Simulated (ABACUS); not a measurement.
The system is BeB2.

```
B Be
1.0
     2.92969    0.00000    0.00000
    -1.46485    2.53719    0.00000
     0.00000    0.00000    2.87733
B Be
2 1
Direct
  0.66667 0.33333 0.50000
  0.33333 0.66667 0.50000
  0.00000 0.00000 0.00000
```

The cell comes from a database or a generator and needn't be the stable form of this composition.

| Item | Value |
| --- | --- |
| Program | ABACUS 3.10.1 |
| Task | single point |
| Functional | PBE |
| Potentials or basis | PseudoDojo NC SR 0.4.1 PBE standard |
| Cutoff | 1211 eV |
| Density cutoff | 4844 eV |
| Basis | plane waves |
| k mesh | 10 × 10 × 9 |
| Occupations | fermi-dirac, width 0.05 eV |
| Spin | no spin polarisation |

On this cell: pressure -0.3 GPa; largest force under 0.003 eV/Å; band gap on the k mesh none (metal or under the smearing width).

The same run follows on a disturbed copy (atoms moved at random, drawn with an rms of 0.05 Å):

```
CELL_PARAMETERS angstrom
2.92969 0.00000 0.00000
-1.46485 2.53719 0.00000
0.00000 0.00000 2.87733
ATOMIC_POSITIONS crystal
B 0.65320 0.31093 0.48612
B 0.32251 0.67472 0.49864
Be 0.99713 0.97803 0.01187
```

What changes?

The energy (extrapolated to zero smearing) moves by +22.0 meV/atom; pressure 1.0 GPa; largest force 1.572 eV/Å; band gap on the k mesh none (metal or under the smearing width).

Forces in eV/Å, atoms in the order of the input:
```
B   -0.355  1.385  0.305
B    0.495 -1.472 -0.242
Be  -0.140  0.087 -0.063
```

Stress tensor (GPa, compression positive):
```
-5.52  2.14  0.54
 2.14  7.90 -0.55
 0.54 -0.55  0.54
```

Time and hardware: of two timed runs behind this (PBE single point; inputs of 3 atoms), the shorter took 3.3 s of wall time and the longer 24 s, on 4 MPI ranks of Intel Xeon 6975P-C (Granite Rapids). Launch command: `OMP_NUM_THREADS=1 mpirun -np 4 abacus > log`. The hosts were shared, so the times are rough.
